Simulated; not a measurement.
# Ni3Sn: properties at the relaxed cell

The task here is to estimate one member of a computed series from the others.

Computed with an electronic-structure code (DFT PBE, scalar-relativistic, plane waves, PAW, unless a step's input says otherwise).

## The system as given

Symmetry: P6_3/mmc, No. 194, hexagonal system. The conventional cell has a = 5.313 Å, b = 5.313 Å, c = 4.258 Å, α = 90.00°, β = 90.00°, γ = 120.00°. Ni (site symmetry mm2) has 8 Ni at 2.54 to 2.77 Å and 4 Sn at 2.66 Å as nearest neighbours. Sn (site symmetry -6m2) is surrounded by 12 Ni at 2.66 Å.

Structure file:

```cif
data_structure
_symmetry_space_group_name_H-M 'P 1'
_symmetry_Int_Tables_number 1
_cell_length_a 5.3135
_cell_length_b 5.3135
_cell_length_c 4.2575
_cell_angle_alpha 90.000
_cell_angle_beta 90.000
_cell_angle_gamma 120.000
_cell_volume 104.10
loop_
_atom_site_label
_atom_site_type_symbol
_atom_site_fract_x
_atom_site_fract_y
_atom_site_fract_z
_atom_site_occupancy
Ni1 Ni 0.84053 0.68106 0.25000 1
Ni2 Ni 0.15947 0.84053 0.75000 1
Ni3 Ni 0.31894 0.15947 0.25000 1
Ni4 Ni 0.15947 0.31894 0.75000 1
Ni5 Ni 0.84053 0.15947 0.25000 1
Ni6 Ni 0.68106 0.84053 0.75000 1
Sn1 Sn 0.33333 0.66667 0.25000 1
Sn2 Sn 0.66667 0.33333 0.75000 1
```

This cell was relaxed beforehand with the same method: volume 13.01 Å³/atom, gap on the mesh none (metal).

The first run:

File input.yaml:

```yaml
crystal:
  lattice:
    - [5.3134957643, 0.0, 0.0]
    - [-2.6567478821, 4.6016223148, 0.0]
    - [0.0, 0.0, 4.2575078051]
  atoms:
    - { symbol: Ni, position: [0.8405294193, 0.6810588385, 0.25] }
    - { symbol: Ni, position: [0.1594705807, 0.8405294193, 0.75] }
    - { symbol: Ni, position: [0.3189411615, 0.1594705807, 0.25] }
    - { symbol: Ni, position: [0.1594705807, 0.3189411615, 0.75] }
    - { symbol: Ni, position: [0.8405294193, 0.1594705807, 0.25] }
    - { symbol: Ni, position: [0.6810588385, 0.8405294193, 0.75] }
    - { symbol: Sn, position: [0.3333333333, 0.6666666667, 0.25] }
    - { symbol: Sn, position: [0.6666666667, 0.3333333333, 0.75] }
basis:
  ecutwfc: 420
kpoints:
  mp_grid: { grid: [9, 9, 8] }
hamiltonian:
  xc: pbesol
scf:
  occupations: { method: gaussian, width: 0.1 }
output:
  forces: true
  stress: true
  eigenvalues: true
relax:
  adjacent_minimum: "off"
  f_tol: 0.005
  max_steps: 50
  cell: { stress_tol: 0.05 }
```

Started as:

```console
> dft run input.yaml --threads 2 --pin off --max-ram 5120MiB --backend cpu --events-out ev --progress --plain --runs-dir out
```

Among the steps run: The cell under PBEsol; Relaxing with PBE+D3(BJ); The cell under LDA.

One table of the session follows, with a row left open; its other results are not shown here.

It belongs to the step «One structure, several functionals». 

| functional | a (Å) | b (Å) | c (Å) | volume (Å³/atom) |
| --- | --- | --- | --- | --- |
| PBE | 5.313 | 5.313 | 4.258 | 13.01 |
| PBEsol | 5.231 | 5.231 | 4.193 | 12.42 |
| PBE+D3(BJ) | ? | ? | ? | ? |
| LDA | 5.175 | 5.175 | 4.149 | 12.03 |

**Question.** Estimate the row for PBE+D3(BJ).

As computed: a (Å): 5.248; b (Å): 5.248; c (Å): 4.211; volume (Å³/atom): 12.55. In the column «a (Å)» it lies between PBEsol (5.231) and PBE (5.313).

Spin polarisation is off in the runs that give these values; a magnetic solution could lie lower.

Wall times with 8 atoms in the input, where recorded: PBE cell relaxation, 93 s; LDA cell relaxation, 1.9 min; PBEsol cell relaxation, 2 min; PBE+D3(BJ) cell relaxation, 2.2 min. They ran on 2 threads of AMD EPYC (Zen 3). The times give a sense of scale, and aren't a controlled comparison. The hosts were shared, so the times are rough. The program was a development build.
